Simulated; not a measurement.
# TaNi3 (Fmmm): reference runs

Aim: a first look at TaNi3 with PBE, on the cell as given and on a disturbed one.

All numbers are computed with an electronic-structure code; they aren't measurements. Logs are shortened: lines on timing, memory, paths and dates and some standing lists are left out, and cuts for length are marked.

## 1. The structure

It takes space group Fmmm (No. 69, orthorhombic). Conventional cell: a = 5.093 Å, b = 5.102 Å, c = 7.409 Å, α = 90.00°, β = 90.00°, γ = 90.00°. Ta (site symmetry mmm) is surrounded by 12 Ni at 2.55 to 2.58 Å. Ni (site symmetry 222) has 8 Ni at 2.55 to 2.58 Å and 4 Ta at 2.58 Å as nearest neighbours. Ni (site symmetry mmm) is surrounded by 4 Ta at 2.55 Å and 8 Ni at 2.58 Å.

The cell comes from a database or a generator and needn't be the stable form of this composition.

## 2. Single point, PBE, collinear spin, ferromagnetic start

Contents of input.yaml:

```yaml
crystal:
  lattice:
    - [0.0, 2.5511481569, 3.7045443348]
    - [2.5463897099, 0.0, 3.7045443348]
    - [2.5463897099, 2.5511481569, 0.0]
  atoms:
    - { symbol: Ta, position: [0.0, 0.0, 0.0] }
    - { symbol: Ni, position: [0.75, 0.75, 0.75], spin: 1.0 }
    - { symbol: Ni, position: [0.25, 0.25, 0.25], spin: 1.0 }
    - { symbol: Ni, position: [0.5, 0.5, 0.5], spin: 1.0 }
hamiltonian:
  xc: pbe
  pseudopotentials: { kind: paw }
magnetization:
  spin_polarized: true
kpoints:
  mp_grid: { grid: [8, 8, 8] }
scf:
  occupations: { method: fermi_dirac, width: 0.05 }
output:
  forces: true
  stress: true
  eigenvalues: true
```

Potentials or basis: built-in PAW.

The run is started by

```console
$ dft run input.yaml --threads 2 --pin off --max-ram 5120MiB --backend cpu --events-out ev --progress --plain --runs-dir out
```

What it wrote:

```text
Warning: RAYON_NUM_THREADS=2 ignored (pool sized by the plan → 2); use --threads N
Engine: dft, x86_64-unknown-linux-gnu
Pseudopotentials: kind: paw
Pseudopotential: Ta, paw, valence charge 13, recommended cutoff 420 eV (normal), Ta.paw
Pseudopotential: Ni, paw, valence charge 18, recommended cutoff 420 eV (normal), Ni.paw
Functional definition: PBE
  parameter kappa = 0.804
  parameter beta = 0.06672455060314922
  exchange = pbe_x(kappa = kappa, mu = beta*pi^2/3)
  correlation = pbe_c(beta = beta)
Crystal: 4 atoms, lattice volume = 48.131 Å³
Basis set: ecut = 420 eV, 953 PW (Γ), exchange–correlation on 64×64×50 points (8 copies of the dense FFT grid, shifted against one another)
Bands: 42, of which v1, the nominal top of the filled ones, is band 34 counted from 1 (33 counted from 0)
Symmetry: 8 space group operations
Space group: Fmmm (ITA 69), of the structure as read, at distance tolerance 3.6e-5 Å
Magnetic group: BNS 69.521 (UNI 619), of the structure as read, at distance tolerance 3.6e-5 Å
k-points: 95 of 512
Non-local potential: Ta, projectors of the file, l = 0: 3, l = 1: 2, l = 2: 2, l = 3: 1
Non-local potential: Ni, projectors of the file, l = 0: 3, l = 1: 2, l = 2: 3, l = 3: 1
PAW form: soft (Blöchl's): semilocal exchange-correlation on the pseudo side does not see the compensation charge
PAW one-centre angular grid: Ta, 590 points (default); XC on 64 Gauss nodes
PAW one-centre angular grid: Ni, 590 points (default); XC on 64 Gauss nodes
Initial density: superposition of atomic densities (chi_scale 0.1, normalization cell)
Starting moments: Σ|m| = 3 μB on 3 of 4 sites
Initial wavefunctions: pseudopotential atomic-orbital guess
Functional: x = pbe(κ = 0.804, μ = 0.2195149727645171), c = pbe(β = 0.06672455060314922)
iter 1 solved again at ethr=2.98e-3 eV; its pass at ethr=3.10e-3 eV (dr2=1.99e0 eV) is discarded
SCF iter   1: F=—  HF=-27450.386213 eV  |F-HF|=—  |Δ(HF+E_count)|=         —  Δρ=1.37e-1 (↑1.37e-1 ↓7.13e-2)  dr2=2.00e0  dr2_m=4.50e0  M=0.261 μB ∫|m|=0.477 μB  β_m=0.30  ethr=2.98e-3  ⟨swp⟩=1.1  Hψ=35019  notcnv=0
Mixer restart at iter 1: flushing history
preconditioner: auto → Kerker (q_TF=auto, 2.883 Å⁻¹)  [metal: Δε(μ)=0.013 eV  Ē_g=11.427 eV  σ=0.050 eV  W_gap=0.06  n_scr=14 (ndim 8)  ℏωp=34.3 eV  f_vac=0.000  D(μ)=2.40/eV (n_scr^D=22)]
spin=Collinear: Kerker preconditioning applied to the charge; magnetization (m = ρ↑ − ρ↓) channel mixes plain (no charge-response kernel on spin).
SCF iter   2: F=—  HF=-27449.785721 eV  |F-HF|=—  |Δ(HF+E_count)|=   6.00e-1  Δρ=9.44e-2 (↑6.48e-2 ↓9.44e-2)  dr2=1.28e0  dr2_m=2.63e0  M=0.149 μB ∫|m|=0.319 μB  β_m=0.54  ethr=2.98e-3  ⟨swp⟩=2.0  Hψ=12269  notcnv=0
SCF iter   3: F=—  HF=-27451.878836 eV  |F-HF|=—  |Δ(HF+E_count)|=    2.09e0  Δρ=5.23e-2 (↑3.37e-2 ↓5.23e-2)  dr2=7.28e-1  dr2_m=7.48e-1  M=0.078 μB ∫|m|=0.189 μB  β_m=0.77  ethr=1.90e-3  ⟨swp⟩=3.0  Hψ=13669  notcnv=0  defer=444
SCF iter   4: F=—  HF=-27453.023637 eV  |F-HF|=—  |Δ(HF+E_count)|=    1.14e0  Δρ=2.73e-2 (↑2.43e-2 ↓2.73e-2)  dr2=1.08e0  dr2_m=1.34e-3  M=-0.000 μB ∫|m|=0.028 μB  β_m=0.73  ethr=1.09e-3  ⟨swp⟩=2.9  Hψ=13336  notcnv=0  defer=444
SCF iter   5: F=—  HF=-27452.859882 eV  |F-HF|=—  |Δ(HF+E_count)|=   1.64e-1  Δρ=9.42e-3 (↑9.42e-3 ↓7.43e-3)  dr2=7.52e-2  dr2_m=1.46e-3  M=0.001 μB ∫|m|=0.016 μB  β_m=0.66  ethr=1.09e-3  ⟨swp⟩=2.4  Hψ=12357  notcnv=0  defer=437
SCF iter   6: F=—  HF=-27452.858627 eV  |F-HF|=—  |Δ(HF+E_count)|=   1.26e-3  Δρ=6.35e-3 (↑6.35e-3 ↓4.73e-3)  dr2=3.20e-2  dr2_m=3.86e-4  M=0.000 μB ∫|m|=0.010 μB  β_m=0.83  ethr=1.12e-4  ⟨swp⟩=2.3  Hψ=12307  notcnv=0  defer=433
SCF iter   7: F=—  HF=-27452.863617 eV  |F-HF|=—  |Δ(HF+E_count)|=   4.99e-3  Δρ=1.85e-3 (↑6.06e-4 ↓1.85e-3)  dr2=1.50e-3  dr2_m=2.39e-4  M=-0.001 μB ∫|m|=0.001 μB  β_m=0.84  ethr=4.78e-5  ⟨swp⟩=2.1  Hψ=11602  notcnv=0  defer=433
SCF iter   8: F=—  HF=-27452.864134 eV  |F-HF|=—  |Δ(HF+E_count)|=   5.17e-4  Δρ=3.16e-4 (↑3.16e-4 ↓2.13e-4)  dr2=1.13e-4  dr2_m=2.48e-6  M=-0.000 μB ∫|m|=0.000 μB  β_m=0.92  ethr=2.24e-6  ⟨swp⟩=2.0  Hψ=11421  notcnv=0  defer=430
SCF iter   9: F=—  HF=-27452.864125 eV  |F-HF|=—  |Δ(HF+E_count)|=   8.41e-6  Δρ=7.09e-5 (↑7.09e-5 ↓7.09e-5)  dr2=7.11e-6  dr2_m=1.68e-8  M=-0.000 μB ∫|m|=0.000 μB  β_m=0.96  ethr=1.69e-7  ⟨swp⟩=2.3  Hψ=10675  notcnv=0  defer=430
SCF iter  10: F=—  HF=-27452.864124 eV  |F-HF|=—  |Δ(HF+E_count)|=   7.98e-7  Δρ=9.90e-6 (↑9.90e-6 ↓9.12e-6)  dr2=1.31e-7  dr2_m=3.71e-10  M=-0.000 μB ∫|m|=0.000 μB  β_m=0.93  ethr=1.06e-8  ⟨swp⟩=2.1  Hψ=10276  notcnv=0  defer=430
SCF iter  11: F=—  HF=-27452.864124 eV  |F-HF|=—  |Δ(HF+E_count)|=   9.83e-9  Δρ=1.67e-5 (↑1.67e-5 ↓1.64e-5)  dr2=3.84e-7  dr2_m=2.23e-11  M=-0.000 μB ∫|m|=0.000 μB  β_m=0.93  ethr=1.96e-10  ⟨swp⟩=2.0  Hψ=14335  notcnv=0  defer=430
SCF iter  12: F=—  HF=-27452.864124 eV  |F-HF|=—  |Δ(HF+E_count)|=   1.29e-8  Δρ=3.59e-6 (↑3.59e-6 ↓3.50e-6)  dr2=2.18e-8  dr2_m=1.66e-12  M=-0.000 μB ∫|m|=0.000 μB  β_m=0.85  ethr=1.96e-10  ⟨swp⟩=2.0  Hψ=10893  notcnv=0  defer=430
SCF iter  13: F=-27452.864124 eV  HF=-27452.864124 eV  |F-HF|=4.35e-9  |Δ(HF+E_count)|=   3.11e-9  Δρ=2.03e-6 (↑1.96e-6 ↓2.03e-6)  dr2=5.11e-9  dr2_m=1.25e-12  M=-0.000 μB ∫|m|=0.000 μB  ethr=3.25e-11  ⟨swp⟩=8.2  Hψ=29887  notcnv=0
SCF 1 converged in 13 iterations: F = -27452.864124 eV  dr2 = 5.11e-9
WARN: the starting moments were not kept: the SCF closed with an absolute magnetisation of 1.0e-6 μB, where they sum to 3 μB in size (3 sites). That is at most 0.1 of that sum. Measured as dr2_m measures the in/out step, that magnetisation stands 6.5e-13 eV from none, at or under the dr2_threshold of 1.0e-7 eV: it is no larger than a step whose dr2_m would equal this threshold. The system may hold no moment; this SCF shows only that its start led to no more than that. To try another start: raise the starting moments (crystal.atoms[].spin, magnetization.per_species, magnetization.initial_magnetization, or on a non-collinear deck that types none of these the spinor_matrix: blocks that start its atoms; where the total moment is fixed, keep their sum and leave initial_magnetization as it is; typed ones take the place of any that the run laid by itself, positive ones on a crystal's lanthanoids without a Hubbard term where scf.initial_density.shell_occupations: [] is typed) or, if the notice of its spin-set hold's release reads "site moments contracting" or "site moments show no strong build", lengthen the hold (scf.mixing.spin_hold: { on: { confirm: 4 } }). Each may lead to a state that holds a moment. A second SCF, from the converged charge density, with the starting moments and any scf.initial_density.shell_occupations laid on it anew, would have followed, and was not run: the deck does not ask for one (magnetization.retry_lost_moments is false, the default). To let it run, set magnetization.retry_lost_moments: true and run the deck again, where that key's refused combinations let it; where memory then withholds it, that run's warning says so.
SCF converged after 13 iterations
Magnetization: -0.0000 μB (33.5000 up, 33.5000 down)
Absolute magnetization: 0.0000 μB (∫|ρ↑−ρ↓|, with the PAW one-centre terms)
Spin contamination: 0.0000 ħ² per cell (⟨S²⟩ above its minimum at these occupations)
Per-site moments (μB) at R_I (Å): [(-3.933786586776987e-8, 1.0503857553337501), (-4.5520171278785765e-8, 1.05038575533375), (-4.5520171621163107e-8, 1.05038575533375), (-3.493121167169289e-7, 1.0503857553337501)]
Free energy (F): -27452.864124 eV
Harris-Foulkes:  -27452.864124 eV  (|F-HF|=4.35e-9)
Internal energy: -27452.850592 eV  (E = F + TS)
E sigma→0 (E₀):  -27452.857358 eV
Entropy (-TS):   -0.013533 eV (-3.383 meV/atom)
Fermi energy:    19.754767 eV
--- Per-component energies (eV) ---
  E_band       = -877.845264
  E_kinetic    = 1218.924685
  E_local      = -11328.354816  (includes V_loc(G=0)·N_el)
  E_nonlocal   = 1917.314369
  E_hartree    = 4768.507834
  E_xc         = -475.844931
  E_vxc        = -536.107316  (∫ρ·V_xc dr)
  E_paw        = -13284.388442  (= ΣΔE_a)
  E_vpaw       = -1686.644255  (= ΣTr[D̂ρ^β])
  E_aug_tail   = 0.001757  (compensation charges beyond the density's cutoff)
  E_ewald      = -10269.011048
  E_smearing   = -0.013533  (= −TS)
  E_closure    = 0.000000  (closes the sum)
  Σ components = -27452.864124   (vs F -27452.864124, Δ=0.00e0)
--- Forces (eV/Å), atoms counted from 1 ---
  atom   1  Ta     0.00000000     0.00000000     0.00000000
  atom   2  Ni     0.00000000     0.00000000     0.00000000
  atom   3  Ni     0.00000000     0.00000000     0.00000000
  atom   4  Ni     0.00000000     0.00000000    -0.00000000
  max |Σ_I F_I| component: 5.05e-29 eV/Å
--- Stress (GPa, compression-positive) ---
        7.088943       0.000000       0.000000
        0.000000       6.611379       0.000000
        0.000000       0.000000       6.970001
  P = ⅓ Tr σ = 6.8901 GPa (68.901 kbar)
--- Band table (eV; the first three rows and the last of 190) ---
  k-point 0 ↑: bands = ["-83.5641", "-83.5450", "-83.5381", "-48.2672", "-44.0551", "-44.0500", "-44.0103", "-43.9827", "-43.9590", "-43.9588", "-43.8764", "-43.8748", "-43.7563", "-14.7895", "-14.7892", "-14.7879", "10.5106", "14.7788", "15.3508", "15.5815", "16.3158", "16.9439", "16.9570", "17.0822", "17.0895", "17.5295", "17.8177", "17.8321", "18.2964", "18.5428", "18.8755", "19.4899", "20.9374", "20.9619", "21.1351", "21.1367", "21.8838", "23.6155", "27.5742", "27.5828", "28.3644", "29.8920"]
  k-point 1 ↑: bands = ["-83.5632", "-83.5452", "-83.5388", "-48.2673", "-44.0562", "-44.0510", "-44.0084", "-43.9815", "-43.9562", "-43.9555", "-43.8797", "-43.8780", "-43.7568", "-14.8027", "-14.7896", "-14.7889", "10.7924", "14.9218", "15.4501", "15.6891", "16.3441", "16.6117", "16.7251", "17.2202", "17.3447", "17.5594", "17.7846", "17.8868", "18.3746", "18.5412", "18.8275", "19.3790", "19.9248", "20.7561", "21.0671", "21.2271", "22.8880", "22.9657", "26.6192", "28.0455", "28.2839", "29.0471"]
  k-point 2 ↑: bands = ["-83.5610", "-83.5457", "-83.5405", "-48.2676", "-44.0588", "-44.0526", "-44.0029", "-43.9798", "-43.9484", "-43.9460", "-43.8895", "-43.8871", "-43.7578", "-14.8362", "-14.7905", "-14.7895", "11.5939", "15.2974", "15.6220", "16.0000", "16.3144", "16.3715", "16.5831", "17.2198", "17.3678", "17.5985", "17.8782", "17.9612", "18.3720", "18.5059", "18.5460", "18.8976", "19.1566", "20.2362", "21.1990", "21.3095", "22.0987", "23.3287", "25.1110", "27.2912", "28.9407", "29.8177"]
  k-point 94 ↓: bands = ["-83.5546", "-83.5545", "-83.5382", "-48.2697", "-44.0616", "-44.0569", "-43.9963", "-43.9816", "-43.9504", "-43.9502", "-43.8784", "-43.8766", "-43.7673", "-14.8104", "-14.7882", "-14.7866", "12.9818", "13.8586", "14.3347", "15.3056", "15.6091", "15.6117", "16.3814", "16.6862", "17.7739", "18.3274", "18.3343", "18.3360", "18.8593", "18.8629", "18.9555", "19.0259", "19.4890", "21.5089", "22.3630", "22.4441", "22.4512", "22.8169", "22.8225", "23.4341", "30.4885", "31.1080"]
```

Run time: 17 s. Hardware: 2 threads of Intel Xeon at 2.70GHz, shared host; peak memory 0.64 GiB.

Results:

* Free energy: -27452.8641 eV
* Pressure: 6.9 GPa
* Band gap on the k mesh: none (metal or under the smearing width)
* Net moment: 0.00 μB per cell
* Absolute moment: 0.00 μB per cell

Levels at points of the mesh, in eV from the Fermi level:
Spin up:
```tsv
k point	band 31	band 32	band 33	band 34	band 35	band 36
(0.00, 0.00, 0.00)	-0.88	-0.26	1.18	1.21	1.38	1.38
(0.00, 0.00, -0.50)	-1.34	-0.89	-0.73	-0.42	0.37	2.02
(0.00, -0.50, -0.50)	-1.14	-0.68	-0.27	0.22	0.96	1.08
(-0.50, 0.00, -0.50)	-1.13	-0.68	-0.25	0.25	0.97	1.06
(-0.50, -0.50, 0.00)	-0.80	-0.73	-0.27	1.75	2.61	2.69
```
Spin down:
| k point | band 29 | band 30 | band 31 | band 32 | band 33 | band 34 | band 35 | band 36 | band 37 | band 38 |
| --- | --- | --- | --- | --- | --- | --- | --- | --- | --- | --- |
| (0.00, 0.00, 0.00) | -1.46 | -1.21 | -0.88 | -0.26 | 1.18 | 1.21 | 1.38 | 1.38 | 2.13 | 3.86 |
| (0.00, 0.00, -0.50) | -1.54 | -1.40 | -1.34 | -0.89 | -0.73 | -0.42 | 0.37 | 2.02 | 2.47 | 2.99 |
| (0.00, -0.50, -0.50) | -1.56 | -1.26 | -1.14 | -0.68 | -0.27 | 0.22 | 0.96 | 1.08 | 1.52 | 1.95 |
| (-0.50, 0.00, -0.50) | -1.55 | -1.26 | -1.13 | -0.68 | -0.25 | 0.25 | 0.97 | 1.06 | 1.51 | 1.95 |
| (-0.50, -0.50, 0.00) | -0.90 | -0.89 | -0.80 | -0.73 | -0.27 | 1.75 | 2.61 | 2.69 | 2.70 | 3.06 |

Caveat: the starting moments weren't kept. Spin-orbit coupling is left out, which matters for the levels of Ta.

## 3. Single point, PBE, collinear spin, ferromagnetic start (atoms moved at random, drawn with an rms of 0.05 Å)

Contents of input.yaml:

```yaml
crystal:
  lattice:
    - [0.0, 2.5511481569, 3.7045443348]
    - [2.5463897099, 0.0, 3.7045443348]
    - [2.5463897099, 2.5511481569, 0.0]
  atoms:
    - { symbol: Ta, position: [0.014903, -0.000957, -0.009459] }
    - { symbol: Ni, position: [0.750249, 0.738413, 0.756651], spin: 1.0 }
    - { symbol: Ni, position: [0.266293, 0.243641, 0.26004], spin: 1.0 }
    - { symbol: Ni, position: [0.490259, 0.500589, 0.50008], spin: 1.0 }
hamiltonian:
  xc: pbe
  pseudopotentials: { kind: paw }
magnetization:
  spin_polarized: true
kpoints:
  mp_grid: { grid: [8, 8, 8] }
scf:
  occupations: { method: fermi_dirac, width: 0.05 }
output:
  forces: true
  stress: true
  eigenvalues: true
```

Potentials or basis: built-in PAW.

The run is started by

```console
$ dft run input.yaml --threads 2 --pin off --max-ram 5120MiB --backend cpu --events-out ev --progress --plain --runs-dir out
```

Wall time 68 s (2 threads of Intel Xeon at 2.70GHz, shared host); peak memory 1 GiB.

It converged, with:

```yaml
Free_energy: -27452.7951 eV
Pressure: 7.6 GPa
Largest_force: 0.745 eV/Å
Band_gap_on_the_k_mesh: none (metal or under the smearing width)
Net_moment: 0.00 μB per cell
Absolute_moment: 0.00 μB per cell
```

Forces on the atoms (eV/Å):
```
Ta   0.330 -0.008 -0.667
Ni   0.072  0.143  0.614
Ni  -0.301 -0.584 -0.237
Ni  -0.101  0.449  0.290
```

Stress tensor (GPa, compression positive):
```
 7.68 -0.30 -0.42
-0.30  7.37 -0.03
-0.42 -0.03  7.87
```

Levels at points of the mesh, in eV from the Fermi level:
Spin up:
```tsv
k point	band 31	band 32	band 33	band 34	band 35	band 36	band 37	band 38
(0.00, 0.00, 0.00)	-0.90	-0.29	1.11	1.17	1.34	1.38	2.26	3.84
(0.00, 0.00, -0.50)	-1.36	-0.89	-0.75	-0.41	0.43	2.13	2.54	3.01
(0.00, -0.50, 0.00)	-1.32	-0.92	-0.67	-0.44	0.38	1.92	2.45	2.99
(0.00, -0.50, -0.50)	-1.14	-0.71	-0.23	0.21	0.96	1.06	1.51	1.95
(-0.50, 0.00, 0.00)	-1.33	-0.93	-0.67	-0.45	0.42	1.94	2.50	3.02
(-0.50, 0.00, -0.50)	-1.15	-0.69	-0.25	0.22	0.99	1.04	1.50	1.94
(-0.50, -0.50, 0.00)	-0.81	-0.73	-0.28	1.72	2.51	2.71	2.78	3.02
(-0.50, -0.50, -0.50)	-1.38	-0.89	-0.74	-0.42	0.34	2.12	2.42	2.94
```
Spin down:
```tsv
k point	band 30	band 31	band 32	band 33	band 34	band 35	band 36	band 37	band 38	band 39
(0.00, 0.00, 0.00)	-1.22	-0.90	-0.29	1.11	1.17	1.34	1.38	2.26	3.84	7.81
(0.00, 0.00, -0.50)	-1.39	-1.36	-0.89	-0.75	-0.41	0.43	2.13	2.54	3.01	3.86
(0.00, -0.50, 0.00)	-1.41	-1.32	-0.92	-0.67	-0.44	0.38	1.92	2.45	2.99	3.48
(0.00, -0.50, -0.50)	-1.29	-1.14	-0.71	-0.23	0.21	0.96	1.06	1.51	1.95	3.10
(-0.50, 0.00, 0.00)	-1.41	-1.33	-0.93	-0.67	-0.45	0.42	1.94	2.50	3.02	3.54
(-0.50, 0.00, -0.50)	-1.30	-1.15	-0.69	-0.25	0.22	0.99	1.04	1.50	1.94	3.10
(-0.50, -0.50, 0.00)	-0.88	-0.81	-0.73	-0.28	1.72	2.51	2.71	2.78	3.02	3.10
(-0.50, -0.50, -0.50)	-1.43	-1.38	-0.89	-0.74	-0.42	0.34	2.12	2.42	2.94	3.72
```

Caveat: the starting moments weren't kept. The run has no spin-orbit coupling, so splittings on Ta are missing.
